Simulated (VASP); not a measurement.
The system is EuS.

```
Eu S
1.0
     0.00000    2.97850    2.97850
     2.97850    0.00000    2.97850
     2.97850    2.97850    0.00000
Eu S
1 1
Direct
  0.00000 0.00000 0.00000
  0.50000 0.50000 0.50000
```

```yaml
Program: VASP 6.6.1
Task: relaxation of cell and atoms
Functional: revPBE
Dispersion: D3
Potentials_or_basis: VASP PAW PBE potentials, release 64 (Eu, S)
Cutoff: 600 eV
k_mesh: 8 × 8 × 8
Occupations: fermi-dirac, width 0.05 eV
Spin: collinear spin, ferromagnetic start
Starting_moments: "[7.0, 0.0] μB"
```

At the start: pressure -3.3 GPa; volume 26.42 Å³/atom.

**Question.** How do energy, volume and symmetry change on relaxing?

**Answer.** Over 5 steps the energy falls by 23.6 meV/atom and the volume is 24.36 Å³/atom (-7.8 %); space group Fm-3m (No. 225, to 0.05 Å); moment 6.97 μB per cell.

The path:
```csv
step,energy change (eV),largest force (eV/Å),pressure (GPa),volume (Å³)
1,0.0000,0.0000,-3.32,52.85
2,-0.0472,0.0000,-0.11,48.77
3,-0.0472,0.0000,0.16,48.67
4,-0.0471,0.0000,-0.24,48.84
5,-0.0472,0.0000,0.00,48.72
```

Final structure:
```
CELL_PARAMETERS angstrom
0.00000 2.89878 2.89878
2.89878 0.00000 2.89878
2.89878 2.89878 0.00000
ATOMIC_POSITIONS crystal
Eu 0.00000 0.00000 0.00000
S 0.50000 0.50000 0.50000
```

Caveat: the PAW data sets were made with another functional, which shifts forces and pressure a little; a cell with one magnetic atom can't hold antiferromagnetic order, which such compounds often take; without U or exact exchange the f levels are misplaced, which can close gaps and shift moments and volumes; pairwise dispersion overbinds metals, which lowers pressure and volume.

Run time: the revPBE+D3 cell relaxation behind this (2 atoms in its input) took 6.9 min on one MPI rank of Intel Xeon Platinum 8488C (Sapphire Rapids). Launch command: `mpirun -np 1 vasp_std > vasp.out`. The host was shared with other jobs, which can slow a run.
